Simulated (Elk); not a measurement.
NaH under changes of volume

One of the cells (14.527 Å³/atom); the others are scaled copies at fixed shape and fractional positions:

```xyz
2
Lattice="0.0000 2.4400 2.4400 2.4400 0.0000 2.4400 2.4400 2.4400 0.0000" Properties=species:S:1:pos:R:3 pbc="T T T"
Na    0.0000    0.0000    0.0000
H     2.4400    2.4400    2.4400
```

* Program: Elk 11.2.3 (patched build)
* Functional: LDA
* Potentials or basis: APW+lo converged
* rgkmax: 10
* k mesh: 9 × 9 × 9
* Occupations: fermi-dirac, width 0.05 eV
* Spin: no spin polarisation

| volume (Å³/atom) | energy over the lowest point (meV/atom) | gap on the mesh (eV) |
| --- | --- | --- |
| 13.655 | 0.00 | 3.78 |
| 13.946 | 2.98 | 3.74 |
| 14.236 | 6.72 | 3.71 |
| 14.527 | 11.14 | 3.67 |
| 14.817 | ? | ? |
| 15.108 | 21.78 | 3.60 |
| 15.398 | 27.87 | 3.57 |

Question: What does the run at 14.817 Å³/atom give?

Answer: Energy over the lowest point 16.18 meV/atom; gap on the mesh 3.64 eV.

Worked out: A Birch-Murnaghan fit of order 3 (a polynomial in V^(-2/3)) to the other rows has no minimum within the range. It gives 16.17 meV/atom at 14.817 Å³/atom, against the run's 16.18. A straight line through the other rows of the gap, of slope -1.76 eV per unit of ln V, gives 3.64 eV, against the run's 3.64.

Energies are extrapolated to zero smearing.

Caveats: an odd mesh through Γ misses points on the zone boundary, where band edges often lie.

Timing: 7 timed runs behind this (LDA equation of state; inputs of 2 atoms) needed 73 to 96 s of wall time each (median 84 s), on 2 threads of Arm Neoverse N1. Launch command: `OMP_NUM_THREADS=2 elk`. The hosts were shared with other jobs, which can slow a run.
